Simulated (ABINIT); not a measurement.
The system is YSb.

```xyz
2
Lattice="0.0000 3.0950 3.0950 3.0950 0.0000 3.0950 3.0950 3.0950 0.0000" Properties=species:S:1:pos:R:3 pbc="T T T"
Sb    0.0000    0.0000    0.0000
Y     3.0950    3.0950    3.0950
```

Base run:

- Program: ABINIT 10.8.3 (patched build)
- Functional: revPBE
- Potentials or basis: JTH PAW PBE v2.0
- Cutoff: 435 eV
- k mesh: 8 × 8 × 8
- Occupations: fermi-dirac, width 0.05 eV
- Spin: spin-orbit coupling, no magnetisation

Its results: band gap on the k mesh none (metal or under the smearing width); pressure 1.5 GPa.

Task: After a change of settings the same cell gave: band gap on the k mesh none (metal or under the smearing width); pressure -2.2 GPa. Which change was it?
A. functional from revPBE to rPW86PBE
B. spin from spin-orbit coupling, no magnetisation to no spin polarisation
C. functional from revPBE to AM05
D. functional from revPBE to HCTH407; spin from spin-orbit coupling, no magnetisation to no spin polarisation

Result: C.

AM05 binds more tightly than revPBE, so the same cell stands under less pressure.

Caveats: the PAW data sets were made with another functional, which shifts forces and pressure a little.

Runs at the PBE level aren't shown here.

Timing: 6 timed runs behind this (inputs of 2 atoms) needed 61 s to 5.9 min of wall time each (median 5.1 min), on one thread of Arm Neoverse V1. Of these: revPBE band structure, 61 s; rPW86PBE band structure with spin-orbit coupling, 5.9 min. Launch command: `abinit run.abi > log 2>&1`. This isn't a like-for-like benchmark. The hosts were shared with other jobs, which can slow a run.
